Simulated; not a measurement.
# Te2Ru: properties at the relaxed cell

The task here is to estimate one member of a computed series from the others.

Computed with an electronic-structure code (DFT LDA, scalar-relativistic, plane waves, PAW, unless a step's input says otherwise).

1 further run of the same task is left out (set aside as unsound or not needed).

### The starting structure

The structure is orthorhombic, space group Pnnm (No. 58). The conventional cell has a = 5.235 Å, b = 6.347 Å, c = 3.992 Å, α = 90.00°, β = 90.00°, γ = 90.00°. Around Te (site symmetry m) lie 3 Ru at 2.60 to 2.61 Å and 1 Te at 2.88 Å. Ru (site symmetry 2/m) is surrounded by 6 Te at 2.60 to 2.61 Å.

Coordinates:

```cif
data_structure
_symmetry_space_group_name_H-M 'Pnnm'
_symmetry_Int_Tables_number 58
_cell_length_a 5.2349
_cell_length_b 6.3471
_cell_length_c 3.9924
_cell_angle_alpha 90.000
_cell_angle_beta 90.000
_cell_angle_gamma 90.000
_cell_volume 132.65
loop_
_atom_site_label
_atom_site_type_symbol
_atom_site_symmetry_multiplicity
_atom_site_Wyckoff_symbol
_atom_site_fract_x
_atom_site_fract_y
_atom_site_fract_z
_atom_site_occupancy
Te1 Te 4 g 0.22193 0.36574 0.00000 1
Ru1 Ru 2 a 0.00000 0.00000 0.00000 1
```

This cell was relaxed beforehand with the same method: volume 22.11 Å³/atom, gap on the mesh 0.31 eV.

Set-up of the first run:

The input, input.yaml:

```yaml
crystal:
  lattice:
    - [5.2349297855, 0.0, 0.0]
    - [0.0, 6.3470894307, 0.0]
    - [0.0, 0.0, 3.9924019863]
  atoms:
    - { symbol: Te, position: [0.2219275619, 0.365742251, 0.0] }
    - { symbol: Te, position: [0.7780724381, 0.634257749, 0.0] }
    - { symbol: Te, position: [0.7219275619, 0.134257749, 0.5] }
    - { symbol: Te, position: [0.2780724381, 0.865742251, 0.5] }
    - { symbol: Ru, position: [0.0, 0.0, 0.0] }
    - { symbol: Ru, position: [0.5, 0.5, 0.5] }
basis:
  ecutwfc: 420
kpoints:
  mp_grid: { grid: [8, 6, 10] }
  band_path:
    path:
      - [[0.0, 0.0, 0.0], [0.5, 0.0, 0.0], [0.5, 0.5, 0.0], [0.0, 0.5, 0.0], [0.0, 0.0, 0.0], [0.0, 0.0, 0.5], [0.5, 0.0, 0.5], [0.5, 0.5, 0.5], [0.0, 0.5, 0.5], [0.0, 0.0, 0.5]]
      - [[0.5, 0.0, 0.0], [0.5, 0.0, 0.5]]
      - [[0.0, 0.5, 0.0], [0.0, 0.5, 0.5]]
      - [[0.5, 0.5, 0.0], [0.5, 0.5, 0.5]]
    npoints: 14
hamiltonian:
  xc: lda
scf:
  occupations: { method: gaussian, width: 0.02 }
  n_extra_bands: 15
output:
  forces: true
  stress: true
  eigenvalues: true
  populations: true
  dos: { projected: true, de: 0.02, nscf_kmesh: { grid: [12, 9, 15] } }
  bader: true
  write_density: true
  write_potential: true
  elf: true
  volumetric_format: npy
```

Started as:

```console
$ dft run input.yaml --threads 1 --pin off --max-ram 2560MiB --backend cpu --events-out ev --progress --plain --runs-dir out
```

Steps of the session up to this table: Bands, states and charges; Seeking the band edges over the whole zone; Levels beside the edges; Point at V/V0 = 0.97; The cell scaled to 1.03 of its volume; The cell scaled to 0.94 of its volume; Point at V/V0 = 1.06.

One of the session's tables, all rows but one given; the rest of the session is left out.

It belongs to the step «Fit of the equation of state». 

```
volume (Å³/atom)  energy above the lowest point (meV/atom)  pressure (GPa)  gap on the mesh (eV)
          20.782                                      36.1            9.28                  0.39
          21.446                                         ?               ?                     ?
          22.109                                       0.0           -0.01                  0.31
          22.772                                       7.6           -3.55                  0.27
          23.436                                      28.6           -6.51                  0.23
```

**Question.** Estimate the row for volume (Å³/atom) = 21.446.

Worked estimate for «energy above the lowest point (meV/atom)». A straight line through the neighbours (20.782, 36.1) and (22.109, 0.0) gives 36.1 + (0.0 − 36.1) × (21.446 − 20.782) / (22.109 − 20.782) = 18.0; a parabola fitted to 3 rows on both sides gives 9.5.

As computed: energy above the lowest point (meV/atom): 8.5; pressure (GPa): 4.23; gap on the mesh (eV): 0.35. In «energy above the lowest point (meV/atom)» the line misses by +9.5 and the parabola by +1.0.

Time and hardware: 7 of the runs behind this (inputs of 6 atoms) took 42 s to 5.3 min of wall time each (median 3.3 min), on one thread of Arm Neoverse V2. For example: LDA fixed-volume relaxation (4 runs), 3.2 to 3.4 min each; LDA single point, 3.9 min; LDA cell relaxation, 5.3 min. Each time covers all that its run computed. The hosts were shared with other jobs. The program was a development build.
